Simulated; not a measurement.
# GaP (P6_3mc): notebook

One crystal, GaP, is run at these levels: LDA, RPBE, BLYP+D3(BJ); tasks: relaxation of cell and atoms.

All numbers are computed with an electronic-structure code; they aren't measurements. Logs are shortened: lines on timing, memory, paths and dates and some standing lists are left out, and cuts for length are marked.

## (1) Starting point

Symmetry: P6_3mc, No. 186, hexagonal system. The conventional cell has a = 3.842 Å, b = 3.842 Å, c = 6.333 Å, α = 90.00°, β = 90.00°, γ = 120.00°. Ga (site symmetry 3m) is surrounded by 4 P at 2.36 to 2.37 Å. Around P (site symmetry 3m) lie 4 Ga at 2.36 to 2.37 Å.

Measurements of this composition are mostly on another form, of space group No. 216.

## (2) Relaxation of cell and atoms, LDA

Contents of input.yaml:

```yaml
crystal:
  lattice:
    - [3.8417188846, 0.0, 0.0]
    - [-1.9208594423, 3.3270261483, 0.0]
    - [0.0, 0.0, 6.33293273]
  atoms:
    - { symbol: Ga, position: [0.3333333333, 0.6666666667, 5.449e-05] }
    - { symbol: Ga, position: [0.6666666667, 0.3333333333, 0.50005449] }
    - { symbol: P, position: [0.3333333333, 0.6666666667, 0.37394551] }
    - { symbol: P, position: [0.6666666667, 0.3333333333, 0.87394551] }
hamiltonian:
  xc: lda
  pseudopotentials: { kind: paw }
kpoints:
  mp_grid: { grid: [8, 8, 4] }
scf:
  occupations: { method: fermi_dirac, width: 0.05 }
output:
  forces: true
  stress: true
relax:
  f_tol: 0.01
  max_steps: 40
  cell: { stress_tol: 0.05 }
```

Potentials or basis: built-in PAW.

Launch:

```console
> dft run input.yaml --threads 2 --pin off --max-ram 5120MiB --backend cpu --events-out ev --progress --plain --runs-dir out
```

The log of the run:

```text
Warning: RAYON_NUM_THREADS=2 ignored (pool sized by the plan → 2); use --threads N
Engine: dft, aarch64-unknown-linux-gnu
Pseudopotentials: kind: paw
Pseudopotential: Ga, paw, valence charge 13, recommended cutoff 420 eV (normal), Ga.paw
Pseudopotential: P, paw, valence charge 5, recommended cutoff 420 eV (normal), P.paw
Functional definition: SPW92
  exchange = slater_x
  correlation = pw_c
Crystal: 4 atoms, lattice volume = 80.944 Å³
Basis set: ecut = 420 eV, 1581 PW (Γ)
Bands: 22, of which v1, the nominal top of the filled ones, is band 18 counted from 1 (17 counted from 0)
Symmetry: 12 space group operations
Space group: P63mc (ITA 186), of the structure as read, at distance tolerance 4.3e-5 Å
k-points: 30 of 256 (time reversal used)
Non-local potential: Ga, projectors of the file, l = 0: 2, l = 1: 2, l = 2: 3, l = 3: 1
Non-local potential: P, projectors of the file, l = 0: 2, l = 1: 2, l = 2: 2
PAW form: soft (Blöchl's): semilocal exchange-correlation on the pseudo side does not see the compensation charge
PAW frozen core: Ga, regenerated for the run's functional, and the local potential with it (the file was generated under x = pbe(κ = 0.804, μ = 0.2195149727645171), c = pbe(β = 0.06672455060314922))
PAW frozen core: P, regenerated for the run's functional, and the local potential with it (the file was generated under x = pbe(κ = 0.804, μ = 0.2195149727645171), c = pbe(β = 0.06672455060314922))
PAW one-centre angular grid: Ga, 590 points (default); XC on 64 Gauss nodes
PAW one-centre angular grid: P, 110 points (default); XC on 64 Gauss nodes
Initial density: superposition of atomic densities (neutral atoms: chi_scale 0, normalization atom), corrected by the library's trained network
Initial wavefunctions: pseudopotential atomic-orbital guess
Functional: x = slater, c = lda
SCF iter   1: F=—  HF=-8867.488825 eV  |F-HF|=—  |Δ(HF+E_count)|=         —  Δρ=6.34e-3  dr2=3.32e-2  ethr=1.77e-3  ⟨swp⟩=6.2  Hψ=3302  notcnv=0
preconditioner: auto → Resta (q_TF=auto, 2.384 Å⁻¹)  ε∞=4.2  [insulator: Δε(μ)=1.144 eV  Ē_g=13.901 eV  σ=0.050 eV  W_gap=1.00  n_scr=22 (ndim 8)  ℏωp=24.8 eV  f_vac=0.022  D(μ)=0.00/eV (n_scr^D=0)  ε∞_Penn≈4.2]
SCF iter   2: F=—  HF=-8867.477015 eV  |F-HF|=—  |Δ(HF+E_count)|=   1.18e-2  Δρ=3.30e-3  dr2=6.48e-3  ethr=9.21e-5  ⟨swp⟩=2.0  Hψ=1075  notcnv=0
SCF iter   3: F=—  HF=-8867.475545 eV  |F-HF|=—  |Δ(HF+E_count)|=   1.47e-3  Δρ=8.12e-4  dr2=4.48e-4  ethr=1.80e-5  ⟨swp⟩=2.0  Hψ=1174  notcnv=0
SCF iter   4: F=—  HF=-8867.475231 eV  |F-HF|=—  |Δ(HF+E_count)|=   3.14e-4  Δρ=3.08e-4  dr2=6.91e-5  ethr=1.25e-6  ⟨swp⟩=2.0  Hψ=1204  notcnv=0
SCF iter   5: F=—  HF=-8867.475234 eV  |F-HF|=—  |Δ(HF+E_count)|=   3.54e-6  Δρ=7.85e-5  dr2=7.22e-6  ethr=1.92e-7  ⟨swp⟩=1.2  Hψ=689  notcnv=0
SCF iter   6: F=—  HF=-8867.475235 eV  |F-HF|=—  |Δ(HF+E_count)|=   9.86e-7  Δρ=1.88e-5  dr2=3.05e-7  ethr=2.01e-8  ⟨swp⟩=2.0  Hψ=1209  notcnv=0
SCF iter   7: F=-8867.475235 eV  HF=-8867.475235 eV  |F-HF|=3.87e-9  |Δ(HF+E_count)|=   1.03e-7  Δρ=2.74e-6  dr2=6.81e-9  ethr=2.78e-10  ⟨swp⟩=4.9  Hψ=2452  notcnv=0
SCF 1 converged in 7 iterations: F = -8867.475235 eV  dr2 = 6.81e-9
relax step   1: F+E_penalty+E_count = -8867.47523539 eV  Δ(F+E_penalty+E_count) = +0.000e0 eV  max|allowed force component| = 7.969e-3 eV/Å  Δτ_max = 0.0000 Å  P = -2.770 GPa  Ω = 80.944 Å³  (7 SCF iters, dr2 threshold 1.00e-7 eV, accepted)
Crystal: 4 atoms, lattice volume = 79.039 Å³
Basis set: ecut = 420 eV, 1521 PW (Γ)
Initial density: handed on by an earlier stage of this run
Initial wavefunctions: those handed on with the density
iter 1 solved again at ethr=5.59e-6 eV; its pass at ethr=3.10e-3 eV (dr2=2.01e-3 eV) is discarded
SCF iter   1: F=—  HF=-8867.498107 eV  |F-HF|=—  |Δ(HF+E_count)|=         —  Δρ=1.34e-3  dr2=2.02e-3  ethr=5.59e-6  ⟨swp⟩=1.9  Hψ=4097  notcnv=0
preconditioner: auto → Resta (q_TF=auto, 2.393 Å⁻¹)  ε∞=4.2  [insulator: Δε(μ)=1.268 eV  Ē_g=13.964 eV  σ=0.050 eV  W_gap=1.00  n_scr=22 (ndim 8)  ℏωp=25.1 eV  f_vac=0.013  D(μ)=0.00/eV (n_scr^D=0)  ε∞_Penn≈4.2]
SCF iter   2: F=—  HF=-8867.497537 eV  |F-HF|=—  |Δ(HF+E_count)|=   5.70e-4  Δρ=7.02e-4  dr2=5.49e-4  ethr=5.59e-6  ⟨swp⟩=2.2  Hψ=822  notcnv=0
SCF iter   3: F=—  HF=-8867.497374 eV  |F-HF|=—  |Δ(HF+E_count)|=   1.63e-4  Δρ=1.68e-4  dr2=2.75e-5  ethr=1.53e-6  ⟨swp⟩=2.1  Hψ=901  notcnv=0
SCF iter   4: F=—  HF=-8867.497367 eV  |F-HF|=—  |Δ(HF+E_count)|=   7.49e-6  Δρ=1.03e-4  dr2=7.49e-6  ethr=7.63e-8  ⟨swp⟩=2.0  Hψ=1224  notcnv=0
SCF iter   5: F=—  HF=-8867.497364 eV  |F-HF|=—  |Δ(HF+E_count)|=   3.05e-6  Δρ=2.86e-5  dr2=6.43e-7  ethr=2.08e-8  ⟨swp⟩=2.0  Hψ=1186  notcnv=0
SCF iter   6: F=-8867.497364 eV  HF=-8867.497364 eV  |F-HF|=8.08e-9  |Δ(HF+E_count)|=   2.60e-7  Δρ=4.30e-6  dr2=1.59e-8  ethr=1.11e-9  ⟨swp⟩=4.2  Hψ=2295  notcnv=0
SCF 2 converged in 6 iterations: F = -8867.497364 eV  dr2 = 1.59e-8
relax step   2: F+E_penalty+E_count = -8867.49736421 eV  Δ(F+E_penalty+E_count) = -2.213e-2 eV  max|allowed force component| = 8.265e-4 eV/Å  Δτ_max = 0.0000 Å  P = -0.820 GPa  Ω = 79.039 Å³  energy of the carried Pulay correction = +5.284e-4 eV  (6 SCF iters, dr2 threshold 4.00e-7 eV, accepted)
Crystal: 4 atoms, lattice volume = 78.263 Å³
iter 1 solved again at ethr=9.43e-7 eV; its pass at ethr=3.10e-3 eV (dr2=3.40e-4 eV) is discarded
SCF iter   1: F=—  HF=-8867.499599 eV  |F-HF|=—  |Δ(HF+E_count)|=         —  Δρ=5.72e-4  dr2=3.58e-4  ethr=9.43e-7  ⟨swp⟩=2.9  Hψ=3818  notcnv=0
preconditioner: auto → Resta (q_TF=auto, 2.397 Å⁻¹)  ε∞=4.2  [insulator: Δε(μ)=1.294 eV  Ē_g=14.003 eV  σ=0.050 eV  W_gap=1.00  n_scr=22 (ndim 8)  ℏωp=25.2 eV  f_vac=0.013  D(μ)=0.00/eV (n_scr^D=0)  ε∞_Penn≈4.2]
SCF iter   2: F=—  HF=-8867.499497 eV  |F-HF|=—  |Δ(HF+E_count)|=   1.02e-4  Δρ=2.99e-4  dr2=9.78e-5  ethr=9.43e-7  ⟨swp⟩=2.1  Hψ=822  notcnv=0
SCF iter   3: F=—  HF=-8867.499468 eV  |F-HF|=—  |Δ(HF+E_count)|=   2.90e-5  Δρ=7.49e-5  dr2=5.05e-6  ethr=2.72e-7  ⟨swp⟩=2.5  Hψ=1056  notcnv=0
SCF iter   4: F=—  HF=-8867.499467 eV  |F-HF|=—  |Δ(HF+E_count)|=   1.30e-6  Δρ=4.47e-5  dr2=1.47e-6  ethr=1.40e-8  ⟨swp⟩=2.0  Hψ=1213  notcnv=0
SCF iter   5: F=-8867.499467 eV  HF=-8867.499467 eV  |F-HF|=3.29e-8  |Δ(HF+E_count)|=   5.70e-7  Δρ=1.26e-5  dr2=1.31e-7  ethr=1.11e-9  ⟨swp⟩=3.4  Hψ=2728  notcnv=0
SCF 3 converged in 5 iterations: F = -8867.499467 eV  dr2 = 1.31e-7
relax step   3: F+E_penalty+E_count = -8867.49946656 eV  Δ(F+E_penalty+E_count) = -2.102e-3 eV  max|allowed force component| = 7.578e-4 eV/Å  Δτ_max = 0.0005 Å  P = +0.050 GPa  Ω = 78.263 Å³  energy of the carried Pulay correction = +7.474e-4 eV  (5 SCF iters, dr2 threshold 4.00e-7 eV, accepted)
Crystal: 4 atoms, lattice volume = 78.308 Å³
iter 1 solved again at ethr=4.06e-9 eV; its pass at ethr=3.10e-3 eV (dr2=1.46e-6 eV) is discarded
SCF iter   1: F=—  HF=-8867.499462 eV  |F-HF|=—  |Δ(HF+E_count)|=         —  Δρ=5.28e-5  dr2=1.70e-6  ethr=4.06e-9  ⟨swp⟩=3.0  Hψ=3911  notcnv=0
preconditioner: auto → Resta (q_TF=auto, 2.397 Å⁻¹)  ε∞=4.2  [insulator: Δε(μ)=1.284 eV  Ē_g=14.002 eV  σ=0.050 eV  W_gap=1.00  n_scr=22 (ndim 8)  ℏωp=25.2 eV  f_vac=0.015  D(μ)=0.00/eV (n_scr^D=0)  ε∞_Penn≈4.2]
SCF iter   2: F=—  HF=-8867.499462 eV  |F-HF|=—  |Δ(HF+E_count)|=   4.69e-7  Δρ=2.71e-5  dr2=4.34e-7  ethr=4.06e-9  ⟨swp⟩=2.5  Hψ=866  notcnv=0
SCF iter   3: F=—  HF=-8867.499462 eV  |F-HF|=—  |Δ(HF+E_count)|=   1.30e-7  Δρ=6.84e-6  dr2=2.66e-8  ethr=1.21e-9  ⟨swp⟩=2.0  Hψ=1184  notcnv=0
SCF iter   4: F=-8867.499461 eV  HF=-8867.499461 eV  |F-HF|=1.58e-9  |Δ(HF+E_count)|=   2.71e-8  Δρ=2.05e-6  dr2=3.63e-9  ethr=2.67e-11  ⟨swp⟩=5.1  Hψ=2609  notcnv=0
SCF 4 converged in 4 iterations: F = -8867.499461 eV  dr2 = 3.63e-9
relax step   4: F+E_penalty+E_count = -8867.49946149 eV  Δ(F+E_penalty+E_count) = +5.068e-6 eV  max|allowed force component| = 2.820e-3 eV/Å  Δτ_max = 0.0003 Å  P = +0.000 GPa  Ω = 78.308 Å³  energy of the carried Pulay correction = +7.348e-4 eV  (4 SCF iters, dr2 threshold 9.61e-9 eV, accepted)
Initial wavefunctions: pseudopotential atomic-orbital guess (no wavefunctions were taken with the density)
iter 1 solved again at ethr=6.69e-7 eV; its pass at ethr=3.10e-3 eV (dr2=2.41e-4 eV) is discarded
SCF iter   1: F=—  HF=-8867.498787 eV  |F-HF|=—  |Δ(HF+E_count)|=         —  Δρ=3.85e-5  dr2=2.37e-7  ethr=6.69e-7  ⟨swp⟩=3.4  Hψ=5117  notcnv=0
eigensolver tolerance schedule: the retry pair's looser diagonalisation over-reported the residual by 1014.48 of it (diagonalisation noise at 0.28 of the residual, at the tolerance the schedule requests for it); recorded, not acted on — ethr = c·dr2/N_el stays at c = 1.0e-1
SCF iter   2: F=—  HF=-8867.498789 eV  |F-HF|=—  |Δ(HF+E_count)|=   1.72e-6  Δρ=2.76e-5  dr2=2.08e-7  ethr=6.59e-10  ⟨swp⟩=2.6  Hψ=1238  notcnv=0
SCF iter   3: F=—  HF=-8867.498789 eV  |F-HF|=—  |Δ(HF+E_count)|=   3.58e-8  Δρ=4.84e-6  dr2=3.84e-9  ethr=5.77e-10  ⟨swp⟩=2.1  Hψ=1117  notcnv=0
SCF iter   4: F=—  HF=-8867.498789 eV  |F-HF|=—  |Δ(HF+E_count)|=   2.22e-8  Δρ=7.89e-7  dr2=4.20e-10  ethr=1.07e-11  ⟨swp⟩=2.4  Hψ=1253  notcnv=0
SCF iter   5: F=—  HF=-8867.498789 eV  |F-HF|=—  |Δ(HF+E_count)|=  8.37e-10  Δρ=3.05e-7  dr2=4.31e-11  ethr=1.17e-12  ⟨swp⟩=2.0  Hψ=1213  notcnv=0
SCF iter   6: F=-8867.498789 eV  HF=-8867.498789 eV  |F-HF|=3.64e-12  |Δ(HF+E_count)|=  3.27e-11  Δρ=8.44e-8  dr2=2.51e-12  ethr=1.00e-12  ⟨swp⟩=4.9  Hψ=2482  notcnv=0
SCF 5 converged in 6 iterations: F = -8867.498789 eV  dr2 = 2.51e-12
relax step   5: F+E_penalty+E_count = -8867.49878868 eV  Δ(F+E_penalty+E_count) = +6.728e-4 eV  max|allowed force component| = 2.797e-3 eV/Å  Δτ_max = 0.0000 Å  P = -0.006 GPa  Ω = 78.308 Å³  stress off target by 5.99e-3 GPa  SCF on the basis re-selected at this cell (its energy is not comparable with the rows above)  (6 SCF iters)
basis re-selected at this cell: Δ(F+E_penalty+E_count) = +6.728e-4 eV, ΔP = -0.006 GPa vs the last step (what re-selecting the basis moved, of the pressure what is left beyond the Pulay correction that the steps carried, after the strain that the cell walked since its last selection, with what the two solves' SCF thresholds leave and, on support functions, any second-order correction that the steps lacked; it is no measure of the basis error at this ecutwfc). This SCF's stress stands 5.99e-3 GPa from its target on what of the cell is left free (relax.cell.stress_tol is 5.00e-2 GPa) and its largest allowed force component is 2.80e-3 eV/Å (relax.f_tol is 1.00e-2 eV/Å): within both
SCF converged after 6 iterations
Free energy (F): -8867.498789 eV
Harris-Foulkes:  -8867.498789 eV  (|F-HF|=3.64e-12)
Internal energy: -8867.498789 eV  (E = F + TS)
E sigma→0 (E₀):  -8867.498789 eV
Entropy (-TS):   -0.000000 eV (-0.000 meV/atom)
Fermi energy:    8.002642 eV
--- Per-component energies (eV) ---
  E_band       = -116.649967
  E_kinetic    = 375.452036
  E_local      = -4372.005703  (includes V_loc(G=0)·N_el)
  E_nonlocal   = 924.163041
  E_hartree    = 2020.248509
  E_xc         = -261.321872
  E_vxc        = -240.702335  (∫ρ·V_xc dr)
  E_paw        = -4905.666823  (= ΣΔE_a)
  E_vpaw       = -844.053767  (= ΣTr[D̂ρ^β])
  E_aug_tail   = -0.000250  (compensation charges beyond the density's cutoff)
  E_ewald      = -2652.059389
  E_core_change = 3.691663  (= ΣΔE_core)
  E_smearing   = -0.000000  (= −TS)
  E_closure    = 0.000000  (closes the sum)
  Σ components = -8867.498789   (vs F -8867.498789, Δ=0.00e0)
--- Forces (eV/Å), atoms counted from 1 ---
  atom   1  Ga     0.00000000     0.00000000     0.00279712
  atom   2  Ga     0.00000000    -0.00000000     0.00279712
  atom   3  P     -0.00000000     0.00000000    -0.00279702
  atom   4  P     -0.00000000    -0.00000000    -0.00279702
  max |Σ_I F_I| component: 1.86e-7 eV/Å
--- Stress (GPa, compression-positive) ---
       -0.005993       0.000000      -0.000000
        0.000000      -0.005993       0.000000
       -0.000000       0.000000      -0.004603
  P = ⅓ Tr σ = -0.0055 GPa (-0.055 kbar)
--- Relaxed structure (4 steps of the walk, 4 accepted, 1 SCFs on fresh bases) ---
  F+E_penalty+E_count = -8867.49878868 eV   max|allowed force component| = 2.797e-3 eV/Å   (the final SCF, on the basis selected at the relaxed cell)
  cell:  # Å, volume = 78.3076 Å³
    - [3.799179919411336, 0.0, 0.0]
    - [-1.899589959705668, 3.290186323757933, 0.0]
    - [0.0, 4.6992860991722907e-35, 6.26459945111983]
  atoms:
    - { symbol: Ga, position: [0.33333333333333337, 0.6666666666666667, 8.012045520938387e-5] }
    - { symbol: Ga, position: [0.6666666666666667, 0.33333333333333337, 0.5000801204552094] }
    - { symbol: P, position: [0.33333333333333337, 0.6666666666666667, 0.3739198795447906] }
    - { symbol: P, position: [0.6666666666666667, 0.33333333333333337, 0.8739198795447908] }
```

Wall time 11 s (2 threads of Arm Neoverse V2, shared host); peak memory 0.3 GiB.

Results:

- Free energy: -8867.4988 eV
- Relaxed volume: 19.58 Å³/atom
- Relaxed cell: a = 3.799 Å, b = 3.799 Å, c = 6.265 Å, α = 90.00°, β = 90.00°, γ = 120.00°
- Space group after relaxing (to 0.05 Å): P6_3mc (No. 186)
- Energy gained by relaxing: 5.9 meV/atom
- Ionic steps: 5
- Pressure after relaxing: 0.0 GPa
- Band gap on the k mesh: 1.28 eV

Forces in eV/Å, atoms in the order of the input:
```
Ga   0.000  0.000  0.003
Ga   0.000  0.000  0.003
P    0.000  0.000 -0.003
P    0.000  0.000 -0.003
```

The path:
```tsv
step	energy change (eV)	largest force (eV/Å)	volume (Å³)
1	0.0000	0.0080	80.94
2	-0.0221	0.0008	79.04
3	-0.0242	0.0008	78.26
4	-0.0242	0.0028	78.31
5	-0.0236	0.0028	78.31
```

Final structure:
```
Ga P
1.0
     3.79918    0.00000    0.00000
    -1.89959    3.29019    0.00000
     0.00000    0.00000    6.26460
Ga P
2 2
Cartesian
  0.0000 2.1935 0.0005
  1.8996 1.0967 3.1328
  0.0000 2.1935 2.3425
  1.8996 1.0967 5.4748
```

Caveat: the plane-wave basis is chosen anew once the cell has moved, so the energies of steps on either side of that aren't comparable; the PAW data sets come from PBE, with cores solved anew for the run's functional, which leaves a small shift of forces and pressure.

## (3) Relaxation of cell and atoms, RPBE

input.yaml, as its differences from that of step 2:

```diff
@@ -11,3 +11,3 @@
 hamiltonian:
-  xc: lda
+  xc: rpbe
   pseudopotentials: { kind: paw }
```

Potentials or basis: built-in PAW.

Launch:

```console
> dft run input.yaml --threads 2 --pin off --max-ram 5120MiB --backend cpu --events-out ev --progress --plain --runs-dir out
```

Wall time 12 s (2 threads of Arm Neoverse V2, shared host); peak memory 0.32 GiB.

Results (log left out):

* Free energy: -9096.7721 eV
* Relaxed volume: 21.43 Å³/atom
* Relaxed cell: a = 3.917 Å, b = 3.917 Å, c = 6.449 Å, α = 90.00°, β = 90.00°, γ = 120.00°
* Space group after relaxing (to 0.05 Å): P6_3mc (No. 186)
* Energy gained by relaxing: 16.3 meV/atom
* Ionic steps: 5
* Pressure after relaxing: 0.0 GPa
* Band gap on the k mesh: 1.31 eV

The path:
```tsv
step	energy change (eV)	largest force (eV/Å)	volume (Å³)
1	0.0000	0.0051	80.94
2	-0.0581	0.0029	84.19
3	-0.0639	0.0001	85.56
4	-0.0639	0.0001	85.71
5	-0.0652	0.0001	85.71
```

Final structure:
```
CELL_PARAMETERS angstrom
3.91745 0.00000 0.00000
-1.95872 3.39261 0.00000
0.00000 0.00000 6.44875
ATOMIC_POSITIONS crystal
Ga 0.33333 0.66667 0.99985
Ga 0.66667 0.33333 0.49985
P 0.33333 0.66667 0.37415
P 0.66667 0.33333 0.87415
```

Caveat: the plane-wave basis is chosen anew once the cell has moved, so the energies of steps on either side of that aren't comparable; the PAW data sets come from PBE, with cores solved anew for the run's functional, which leaves a small shift of forces and pressure.

(Part 1 of 2 ends here.)
